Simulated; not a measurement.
I need a single point of LaF3, space group P6_3/mmc. Use the program's Python interface. Use: PBE, PAW, the default cutoff (420 eV here), 5×5×3 k-points, fixed occupations.

Contents of `POSCAR`:
```text
LaF3
1.0
   4.14800000    0.00000000    0.00000000
  -2.07400000    3.59227337    0.00000000
   0.00000000    0.00000000    7.35400000
La F
2 6
Direct
   0.33333333    0.66666667    0.25000000
   0.66666667    0.33333333    0.75000000
   0.00000000    0.00000000    0.25000000
   0.00000000    0.00000000    0.75000000
   0.33333333    0.66666667    0.57000000
   0.66666667    0.33333333    0.07000000
   0.33333333    0.66666667    0.93000000
   0.66666667    0.33333333    0.43000000
```

`run_scf.py`:
```python
'''SCF run for LaF3.'''

import dft as az
from ase.io import read
import numpy as np

atoms = read('POSCAR', format='vasp')
cell = az.Crystal.from_ase(atoms)

# the calculation
calc = (
    cell.calculation()
    .functional('pbe')
    .pseudopotentials('paw')
    .kpoints(5, 5, 3)
    .occupations('Fixed')
    .forces()
    .stress()
)
outcome = calc.run(threads=1)
rep = outcome.report

n_atoms = len(rep['lattice']['sites'])
print('F =', round(rep['free_energy_ev'], 4), 'eV for', n_atoms, 'atoms')
print('E(sigma -> 0) =', round(rep['energy_sigma0_ev'], 4), 'eV, TS =', round(rep['entropy_ts_ev'], 5), 'eV')
print('closed by', rep['closed_by'], 'after', rep['n_iterations'], 'iterations')

if outcome.unlabelled_reasons:
    print('not a label:', outcome.unlabelled_reasons)
else:
    print(outcome.training_frame().splitlines()[0], 'atoms in the frame')

print(calc.to_yaml())

# pressure is a third of the trace
stress = np.array(rep['stress_gpa'])
print(f'pressure {np.trace(stress) / 3:.3f} GPa')
print(np.round(stress, 3) + 0.0)
```

```console
$ python run_scf.py
DeckWarning: basis.ecutwfc = 420 eV, auto-derived from the records' recommended cutoffs: set by La (normal level)
F = -17366.5813 eV for 8 atoms
E(sigma -> 0) = -17366.5813 eV, TS = 0.0 eV
closed by deck_thresholds after 7 iterations
8 atoms in the frame
crystal:
  lattice:
    - [4.148, 0.0, 0.0]
    - [-2.074, 3.59227337, 0.0]
    - [0.0, 0.0, 7.354]
  atoms:
    - { symbol: La, position: [0.3333333299999999, 0.6666666699999999, 0.25] }
    - { symbol: La, position: [0.66666667, 0.33333333, 0.75] }
    - { symbol: F, position: [0.0, 0.0, 0.25] }
    - { symbol: F, position: [0.0, 0.0, 0.75] }
    - { symbol: F, position: [0.3333333299999999, 0.6666666699999999, 0.57] }
    - { symbol: F, position: [0.66666667, 0.33333333, 0.07] }
    - { symbol: F, position: [0.3333333299999999, 0.6666666699999999, 0.93] }
    - { symbol: F, position: [0.66666667, 0.33333333, 0.43] }
kpoints:
  mp_grid:
    grid: [5, 5, 3]
hamiltonian:
  xc: pbe
  pseudopotentials:
    kind: paw
scf:
  occupations:
    method: fixed
output:
  forces: true
  stress: true

pressure 4.397 GPa
[[4.747 0.    0.   ]
 [0.    4.747 0.   ]
 [0.    0.    3.697]]
```
(Warnings from the package without file and line.)

Reading the output:
- Absolute energies stand on the zero of these potentials, so only differences at equal settings mean something. A total without «per atom» is that of the cell as typed.
- Pressure is positive in compression.
- The starting cell is as deposited in a crystallographic database; the results hold for this polymorph, which needn't be the stable one.
- Cost: of the order of 3 core-seconds.

(Lines on the test bed's own set-up are left out of the output.)
